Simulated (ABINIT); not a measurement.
Crystal: CsI.

```
Cs I
1.0
     4.56670    0.00000    0.00000
     0.00000    4.56670    0.00000
     0.00000    0.00000    4.56670
Cs I
1 1
Direct
  0.00000 0.00000 0.00000
  0.50000 0.50000 0.50000
```

Base run:

- Program: ABINIT 10.8.3 (patched build)
- Functional: AM05
- Potentials or basis: JTH PAW PBE v2.0
- Cutoff: 544 eV
- k mesh: 6 × 6 × 6
- Occupations: fermi-dirac, width 0.05 eV
- Spin: no spin polarisation

Its results: band gap on the k mesh 3.87 eV, indirect (least direct gap 3.96 eV); pressure 0.2 GPa.

The run is repeated on the same cell with these changes: functional from AM05 to WC. What comes out?

Band gap on the k mesh 3.72 eV, indirect (least direct gap 3.81 eV); pressure -0.5 GPa.

Caveats: the PAW data sets were made with another functional, which shifts forces and pressure a little; spin-orbit coupling is left out, which moves the levels of the heavy elements.

Wall time of the runs with 2 atoms in the input: WC band structure, 29 s on one thread of Arm Neoverse V2; AM05 band structure, 39 s on one thread of Arm Neoverse V1. The times give a sense of scale, and aren't a controlled comparison. The hosts were shared with other jobs, which can slow a run.
